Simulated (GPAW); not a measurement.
# Ru (P6_3/mmc) in GPAW: settings compared, part 2 of 2

GPAW 26.7.0.

## Step 3: Relaxation of cell and atoms, RPBE, target pressure 5 GPa, at which the enthalpy is minimised

run.py reads:

```python
from ase.filters import FrechetCellFilter
from ase.io import read, write
from ase.optimize import BFGS
from ase.units import GPa
from gpaw import GPAW, PW

atoms = read('Ru.cif')

calc = GPAW(mode=PW(600),
            xc='RPBE',
            kpts={'size': (8, 8, 5), 'gamma': True},
            occupations={'name': 'fermi-dirac', 'width': 0.05},
            nbands=29,
            convergence={'density': 1e-06, 'energy': 1e-06, 'eigenstates': 1e-10},
            maxiter=150,
            txt='gpaw.txt')
atoms.calc = calc
opt = BFGS(FrechetCellFilter(atoms, scalar_pressure=5 * GPa), trajectory='relax.traj', logfile='-')
done = opt.run(fmax=0.02, steps=100)
calc.write('gs.gpw')
write('result.traj', atoms)
print('Converged:', done)
print('Cell:', atoms.cell.cellpar().round(4))
print('Volume:', round(atoms.get_volume(), 4))
print(atoms.get_scaled_positions().round(5))
```

Ru.cif reads:

```cif
data_Ru
_cell_length_a 2.70580000
_cell_length_b 2.70580000
_cell_length_c 4.28190000
_cell_angle_alpha 90.00000000
_cell_angle_beta 90.00000000
_cell_angle_gamma 120.00000000
_space_group_name_H-M_alt 'P6_3/mmc'
_space_group_name_Hall '-P 6c 2c'
_space_group_IT_number 194
loop_
_space_group_symop_operation_xyz
'x,y,z'
'-x,-y,-z'
'x-y,x,z+1/2'
'-x+y,-x,-z+1/2'
'-y,x-y,z'
'y,-x+y,-z'
'-x,-y,z+1/2'
'x,y,-z+1/2'
'-x+y,-x,z'
'x-y,x,-z'
'y,-x+y,z+1/2'
'-y,x-y,-z+1/2'
'-y,-x,-z+1/2'
'y,x,z+1/2'
'-x,-x+y,-z'
'x,x-y,z'
'-x+y,y,-z+1/2'
'x-y,-y,z+1/2'
'y,x,-z'
'-y,-x,z'
'x,x-y,-z+1/2'
'-x,-x+y,z+1/2'
'x-y,-y,-z'
'-x+y,y,z'
loop_
_atom_site_label
_atom_site_type_symbol
_atom_site_symmetry_multiplicity
_atom_site_Wyckoff_symbol
_atom_site_fract_x
_atom_site_fract_y
_atom_site_fract_z
_atom_site_occupancy
Ru1 Ru 2 c 0.6666666667 0.3333333333 0.7500000000 1
```

Potentials or basis: the program's PAW data sets (release 1.2.1) made for this functional, pw.

Command:

```console
OMP_NUM_THREADS=1 python run.py
```

gpaw.txt:

```text
__  _  _
 | _ |_)|_||  |
 |__||  | ||/\| - 26.7.0

Input parameters:
  mode=PW(ecut=600.0),
  convergence={'density': 1e-06, 'energy': 1e-06, 'eigenstates': 1e-10},
  kpts=MonkhorstPack(size=(8, 8, 5), gamma=True),
  maxiter=150,
  nbands=29,
  occupations=Occupations(name='fermi-dirac', width=0.05),
  xc=XC(name='RPBE')

Diagonalizing LCAO Hamiltonian
Converting LCAO to pw mode

          Ru

        Ru

Atoms  # Å, Bohr magnetons
|   | symbol |         x |        y |        z |    initial magnetic moments |
|---|--------|-----------|----------|----------|-----------------------------|
| 0 |     Ru |  1.352900 | 0.781097 | 3.211425 | ( 0.0000,  0.0000,  0.0000) |
| 1 |     Ru | -0.000000 | 1.562194 | 1.070475 | ( 0.0000,  0.0000,  0.0000) |

Unit cell  # Å
| periodic |         x |        y |        z |  lengths |     angles |
|----------|-----------|----------|----------|----------|------------|
|      yes |  2.705800 | 0.000000 | 0.000000 | 2.705800 |  90.000000 |
|      yes | -1.352900 | 2.343292 | 0.000000 | 2.705800 |  90.000000 |
|      yes |  0.000000 | 0.000000 | 4.281900 | 4.281900 | 120.000000 |

Number of symmetries: 12
Symmetry operations  # r_c * U_cc + t_c -> r_c
|    | kind |            matrix            |
|----|------|------------------------------|
|  0 |  σ   |  1, 1, 0,  0,-1, 0,  0, 0, 1 |
|  1 |  S6  |  1, 1, 0, -1, 0, 0,  0, 0,-1 |
|  2 |  E   |  1, 0, 0,  0, 1, 0,  0, 0, 1 |
|  3 |  C2  |  1, 0, 0, -1,-1, 0,  0, 0,-1 |
|  4 |  C2  |  0, 1, 0,  1, 0, 0,  0, 0,-1 |
|  5 |  C3  |  0, 1, 0, -1,-1, 0,  0, 0, 1 |
|  6 |  S6  |  0,-1, 0,  1, 1, 0,  0, 0,-1 |
|  7 |  σ   |  0,-1, 0, -1, 0, 0,  0, 0, 1 |
|  8 |  σ   | -1, 0, 0,  1, 1, 0,  0, 0, 1 |
|  9 |  i   | -1, 0, 0,  0,-1, 0,  0, 0,-1 |
| 10 |  C3  | -1,-1, 0,  1, 0, 0,  0, 0, 1 |
| 11 |  C2  | -1,-1, 0,  0, 1, 0,  0, 0,-1 |
[... 108 lines left out ...]
SCF iterations
|iter     | |      energy | eigst |  dens |
|---------|-|-------------|-------|-------|
|iter:   1| |  -19.165178 | +0.19 |       |
|iter:   2| |  -18.844231 | -2.66 | -1.07 |
|iter:   3| |  -17.637156 | -1.66 | -1.12 |
|iter:   4| |  -17.635842 | -4.06 | -2.08 |
|iter:   5| |  -17.635972 | -3.92 | -2.35 |
|iter:   6| |  -17.635996 | -6.42 | -3.59 |
|iter:   7| |  -17.636001c| -6.81 | -3.93 |
|iter:   8| |  -17.636001c| -8.75 | -4.85 |
|iter:   9| |  -17.636001c| -9.61 | -5.27 |
|iter:  10| |  -17.636001c|-11.11c| -5.88 |
|iter:  11| |  -17.636001c|-11.07c| -6.50c|

Converged in 11 steps
Energy contributions relative to reference atoms: (reference = -246506.125506)

Energy contributions:
  Kinetic:          -4.481874
  Coulomb:          -2.867747
  Zero:             -0.321178
  External:          0.000000
  Xc:               -9.960334
  Entropy:          -0.009736
  Spinorbit:         0.000000
  ----------------------------
  Free energy:     -17.640869
  Extrapolated:    -17.636001

dipole moment: (0.000000, 0.000000, 0.000001)  # |e|*Ang
[... 26 lines left out ...]
No gap
No difference between direct/indirect transitions

Stress tensor  # eV/Ang^3
|         x |         y |         z |
|-----------|-----------|-----------|
| -0.051895 |  0.000000 |  0.000000 |
|  0.000000 | -0.051895 |  0.000000 |
|  0.000000 |  0.000000 | -0.048784 |

Forces  # eV/Ang
|       x |        y |        z |
|---------|----------|----------|
| 0.00000 | -0.00000 | -0.00004 |  # Ru   0
| 0.00000 |  0.00000 |  0.00004 |  # Ru   1

Interpolating wave functions to new cell

          Ru

        Ru

Atoms  # Å, Bohr magnetons
|   | symbol |         x |        y |        z |    initial magnetic moments |
|---|--------|-----------|----------|----------|-----------------------------|
| 0 |     Ru |  1.355617 | 0.782666 | 3.216902 | ( 0.0000,  0.0000,  0.0000) |
| 1 |     Ru | -0.000000 | 1.565331 | 1.072301 | ( 0.0000,  0.0000,  0.0000) |

Unit cell  # Å
| periodic |         x |         y |         z |  lengths |     angles |
|----------|-----------|-----------|-----------|----------|------------|
|      yes |  2.711233 | -0.000000 | -0.000000 | 2.711233 |  90.000000 |
|      yes | -1.355617 |  2.347997 | -0.000000 | 2.711233 |  90.000000 |
|      yes |  0.000000 | -0.000000 |  4.289204 | 4.289204 | 120.000000 |

Number of symmetries: 12
Symmetry operations  # r_c * U_cc + t_c -> r_c
|    | kind |            matrix            |
|----|------|------------------------------|
|  0 |  σ   |  1, 1, 0,  0,-1, 0,  0, 0, 1 |
|  1 |  S6  |  1, 1, 0, -1, 0, 0,  0, 0,-1 |
|  2 |  E   |  1, 0, 0,  0, 1, 0,  0, 0, 1 |
|  3 |  C2  |  1, 0, 0, -1,-1, 0,  0, 0,-1 |
|  4 |  C2  |  0, 1, 0,  1, 0, 0,  0, 0,-1 |
|  5 |  C3  |  0, 1, 0, -1,-1, 0,  0, 0, 1 |
|  6 |  S6  |  0,-1, 0,  1, 1, 0,  0, 0,-1 |
|  7 |  σ   |  0,-1, 0, -1, 0, 0,  0, 0, 1 |
|  8 |  σ   | -1, 0, 0,  1, 1, 0,  0, 0, 1 |
|  9 |  i   | -1, 0, 0,  0,-1, 0,  0, 0,-1 |
| 10 |  C3  | -1,-1, 0,  1, 0, 0,  0, 0, 1 |
| 11 |  C2  | -1,-1, 0,  0, 1, 0,  0, 0,-1 |
[... 162 lines left out ...]
No gap
No difference between direct/indirect transitions

Stress tensor  # eV/Ang^3
|         x |         y |         z |
|-----------|-----------|-----------|
| -0.040108 |  0.000000 |  0.000000 |
|  0.000000 | -0.040108 |  0.000000 |
|  0.000000 |  0.000000 | -0.037237 |

Forces  # eV/Ang
|        x |        y |        z |
|----------|----------|----------|
| -0.00000 | -0.00000 | -0.00000 |  # Ru   0
|  0.00000 |  0.00000 |  0.00000 |  # Ru   1

Interpolating wave functions to new cell

          Ru

        Ru

Atoms  # Å, Bohr magnetons
|   | symbol |         x |        y |        z |    initial magnetic moments |
|---|--------|-----------|----------|----------|-----------------------------|
| 0 |     Ru |  1.357622 | 0.783824 | 3.220130 | ( 0.0000,  0.0000,  0.0000) |
| 1 |     Ru | -0.000000 | 1.567647 | 1.073377 | ( 0.0000,  0.0000,  0.0000) |

Unit cell  # Å
| periodic |         x |         y |         z |  lengths |     angles |
|----------|-----------|-----------|-----------|----------|------------|
|      yes |  2.715244 | -0.000000 | -0.000000 | 2.715244 |  90.000000 |
|      yes | -1.357622 |  2.351471 | -0.000000 | 2.715244 |  90.000000 |
|      yes |  0.000000 |  0.000000 |  4.293507 | 4.293507 | 120.000000 |

Number of symmetries: 12
Symmetry operations  # r_c * U_cc + t_c -> r_c
|    | kind |            matrix            |
|----|------|------------------------------|
|  0 |  σ   |  1, 1, 0,  0,-1, 0,  0, 0, 1 |
|  1 |  S6  |  1, 1, 0, -1, 0, 0,  0, 0,-1 |
|  2 |  E   |  1, 0, 0,  0, 1, 0,  0, 0, 1 |
|  3 |  C2  |  1, 0, 0, -1,-1, 0,  0, 0,-1 |
|  4 |  C2  |  0, 1, 0,  1, 0, 0,  0, 0,-1 |
|  5 |  C3  |  0, 1, 0, -1,-1, 0,  0, 0, 1 |
|  6 |  S6  |  0,-1, 0,  1, 1, 0,  0, 0,-1 |
|  7 |  σ   |  0,-1, 0, -1, 0, 0,  0, 0, 1 |
|  8 |  σ   | -1, 0, 0,  1, 1, 0,  0, 0, 1 |
|  9 |  i   | -1, 0, 0,  0,-1, 0,  0, 0,-1 |
| 10 |  C3  | -1,-1, 0,  1, 0, 0,  0, 0, 1 |
| 11 |  C2  | -1,-1, 0,  0, 1, 0,  0, 0,-1 |
[... 102 lines left out ...]
convergence criteria:
- Maximum integral of absolute [dens]ity change: 1e-06 electrons / valence electron
- Maximum [total energy] change in last 3 cyles: 1e-06 eV / valence electron
- Maximum integral of absolute [eigenst]ate change: 1e-10 eV^2 / valence electron
maximum number of iterations: 150

SCF iterations
|iter     | |      energy | eigst |  dens |
|---------|-|-------------|-------|-------|
|iter:   1| |  -17.648482 | -2.98 |       |
|iter:   2| |  -17.648165 | -5.79 | -2.61 |
|iter:   3| |  -17.647183 | -4.83 | -2.66 |
|iter:   4| |  -17.647226 | -6.60 | -3.62 |
|iter:   5| |  -17.647248 | -6.67 | -3.84 |
|iter:   6| |  -17.647248c| -8.87 | -4.72 |
|iter:   7| |  -17.647248c| -9.38 | -5.00 |
|iter:   8| |  -17.647248c|-10.98c| -5.85 |
|iter:   9| |  -17.647248c|-11.36c| -6.69c|

Converged in 9 steps
Energy contributions relative to reference atoms: (reference = -246506.125506)

Energy contributions:
  Kinetic:          -6.388485
  Coulomb:          -1.316611
  Zero:             -0.314123
  External:          0.000000
  Xc:               -9.623137
  Entropy:          -0.009785
  Spinorbit:         0.000000
  ----------------------------
  Free energy:     -17.652141
  Extrapolated:    -17.647248

dipole moment: (0.000000, 0.000000, 0.000001)  # |e|*Ang
[... 26 lines left out ...]
No gap
No difference between direct/indirect transitions

Stress tensor  # eV/Ang^3
|         x |         y |         z |
|-----------|-----------|-----------|
| -0.031904 | -0.000000 |  0.000000 |
|  0.000000 | -0.031904 |  0.000000 |
|  0.000000 |  0.000000 | -0.029962 |

Forces  # eV/Ang
|       x |        y |        z |
|---------|----------|----------|
| 0.00000 | -0.00000 | -0.00003 |  # Ru   0
| 0.00000 |  0.00000 |  0.00003 |  # Ru   1

# Writing to gs.gpw (mode='')
```

What came out:

- Free energy: -17.6521 eV
- Relaxed volume: 13.71 Å³/atom
- Relaxed cell: a = 2.715 Å, b = 2.715 Å, c = 4.294 Å, α = 90.00°, β = 90.00°, γ = 120.00°
- Space group after relaxing (to 0.05 Å): P6_3/mmc (No. 194)
- Energy change on relaxing (the enthalpy is what falls): -5.6 meV/atom
- Ionic steps: 3
- Pressure after relaxing: 5.0 GPa
- Band gap on the k mesh: none (metal or under the smearing width)

Step by step:
| step | energy change (eV) | largest force (eV/Å) | pressure (GPa) | volume (Å³) |
| --- | --- | --- | --- | --- |
| 1 | 0.0000 | 0.0000 | 8.15 | 27.15 |
| 2 | -0.0072 | 0.0000 | 6.27 | 27.30 |
| 3 | -0.0112 | 0.0000 | 5.01 | 27.41 |

Final structure:
```xyz
2
Lattice="2.7152 0.0000 0.0000 -1.3576 2.3515 0.0000 0.0000 0.0000 4.2935" Properties=species:S:1:pos:R:3 pbc="T T T"
Ru    1.3576    0.7838    3.2201
Ru    0.0000    1.5676    1.0734
```

Levels at points of the mesh, in eV from the Fermi level:
```tsv
k point	band 13	band 14	band 15	band 16	band 17	band 18	band 19	band 20
(0.00, 0.00, 0.00)	-2.35	-1.86	-1.86	-1.36	-1.36	1.16	1.16	1.34
(0.50, 0.50, 0.00)	-2.02	-1.74	-1.48	1.39	1.80	1.87	4.02	6.10
```

Caveat: the real-space grid changes only in steps as the cell moves. RPBE and its kin give volumes clearly too large for solids.
